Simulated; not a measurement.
**Relaxation of PtSeS**

Theory: DFT PBE, scalar-relativistic, plane waves, PAW. (420 eV cutoff, 9×9×4 k-mesh, Gaussian smearing of 0.02 eV, no spin polarisation)

What was changed: shear of c along a, cell held, atoms relaxed: +3.0 %.

Spin–orbit coupling is left out, which can shift energies with elements as heavy as these.

Input:

```yaml
crystal:
  lattice:
    - [3.6644000867, 0.0, 0.0]
    - [-1.8322000433, 3.1734635647, 0.0]
    - [0.1887549775, 0.0, 6.2918325822]
  atoms:
    - { symbol: Pt, position: [0.3331180686, 0.6666675043, 0.0069169581] }
    - { symbol: Se, position: [0.0070083659, -3.7132e-06, 0.7948943287] }
    - { symbol: S, position: [0.6598735655, 0.333336209, 0.1981887133] }
basis:
  ecutwfc: 420
kpoints:
  mp_grid: { grid: [9, 9, 4] }
hamiltonian:
  xc: pbe
scf:
  occupations: { method: gaussian, width: 0.02 }
output:
  forces: true
  stress: true
  eigenvalues: true
relax:
  adjacent_minimum: "off"
  f_tol: 0.008
  max_steps: 40
```

F is the free energy.

Steps:

```csv
step,F − F(1) (eV),largest force component (eV/Å)
1,0.0000,0.124
2,-0.0014,0.042
3,-0.0014,0.001
4,-0.0014,0.001
```

Relaxed structure:

```yaml
crystal:
  lattice:
    - [3.66440, 0.00000, 0.00000]
    - [-1.83220, 3.17346, 0.00000]
    - [0.18875, 0.00000, 6.29183]
  atoms:
    - { symbol: Pt, position: [0.33299, 0.66667, 0.00692] }
    - { symbol: Se, position: [0.01052, 0.99999, 0.79489] }
    - { symbol: S, position: [0.65649, 0.33334, 0.19819] }
```

It takes space group P1 (No. 1, triclinic). The conventional cell has a = 3.664 Å, b = 3.664 Å, c = 6.295 Å, α = 89.14°, β = 88.28°, γ = 60.00°. Pt (site symmetry 1) is surrounded by 3 S at 2.43 Å and 3 Se at 2.50 Å. Around Se (site symmetry 1) lie 3 Pt at 2.50 Å. Around S (site symmetry 1) lie 3 Pt at 2.43 Å.

The run converged. The run took of the order of 70 core-seconds.